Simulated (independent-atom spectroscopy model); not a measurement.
Microprobe k-ratios of HgHOF

Material: HgHOF, density 7.801 g/cm³ (from a cell in the Crystallography Open Database). k-ratios are calculated against notional pure-element standards by Monte Carlo with 8000 tracks; absorption is included, secondary fluorescence is not, and H to Be give no line. Absorption of lines under 1 keV comes from tables that are poor there, so their k-ratios are uncertain by tens of per cent; lines near an edge of the matrix are ill-defined too.

Input settings:

```yaml
task: "epma"
elements: ["Hg", "H", "O", "F"]
counts: [1, 1, 1, 1]
density: 7.801   # g/cm^3
beam_energy: 20.0   # keV
take_off_angle: 52.5   # deg
```

Beam 20 keV at normal incidence, take-off angle 52.5°.

```tsv
line	mass share (%)	k-ratio	k / mass fraction	escaping fraction	mean depth (nm)
Hg Mα	84.8	0.792	0.93	0.74	360
O Kα	6.8	0.0239	0.35	0.15	400
F Kα	8.0	0.0277	0.34	0.18	390
```

Run: 2.6 s of CPU time on 1 thread of Intel(R) Xeon(R) Processor @ 2.60GHz (shared host), peak memory 0.87 GiB. The time includes the standards where they had not yet been cached.
